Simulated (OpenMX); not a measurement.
# HfTe2 under changes of volume

One of the cells (32.358 Å³/atom); the others are scaled copies at fixed shape and fractional positions:

```
Hf Te
1.0
     3.99240    0.00000    0.00000
    -1.99620    3.45752    0.00000
     0.00000    0.00000    7.03236
Hf Te
1 2
Direct
  0.00000 0.00000 0.00000
  0.66667 0.33333 0.75270
  0.33333 0.66667 0.24730
```

The cell is a database's computed one.

- Program: OpenMX 3.8.5
- Functional: LDA
- Potentials or basis: OpenMX 2013 LDA set, Hf7.0-s3p2d2f1, Te7.0-s3p2d2f1, fixed grid of 48 × 48 × 96 points
- k mesh: 9 × 9 × 5
- Occupations: fermi-dirac, width 0.05 eV
- Spin: no spin polarisation

| volume (Å³/atom) | energy over the lowest point (meV/atom) | largest force (eV/Å) |
| --- | --- | --- |
| 30.416 | 0.00 | 0.577 |
| 31.063 | 0.42 | 0.337 |
| 31.711 | 6.22 | 0.129 |
| 32.358 | 16.91 | 0.094 |
| 33.005 | 32.05 | 0.285 |
| 33.652 | 51.11 | 0.451 |
| 34.299 | ? | ? |

What does the run at 34.299 Å³/atom give?

Energy over the lowest point 73.74 meV/atom; largest force 0.638 eV/Å.

Worked out: A Birch-Murnaghan fit of order 3 (a polynomial in V^(-2/3)) to the other rows has its minimum at 30.69 Å³/atom with B0 = V·E''(V) = 67 GPa and B' = 3.9 at fixed shape and positions, which overstates the stiffness. It gives 73.80 meV/atom at 34.299 Å³/atom, against the run's 73.74.

Energies are extrapolated to zero smearing.

Caveats: the basis has few d functions beyond the semicore shells, which can make volumes several per cent too large; the basis of atomic orbitals isn't converged, which shifts pressures, moduli and gaps.

Timing: 7 timed runs behind this (LDA single point; inputs of 3 atoms) took 2.6 to 2.9 min of wall time each (median 2.6 min), on one thread of Arm Neoverse V1. Launch command: `openmx HfTe2.dat -nt 1 > HfTe2.std`. The hosts were shared with other jobs, which can slow a run.
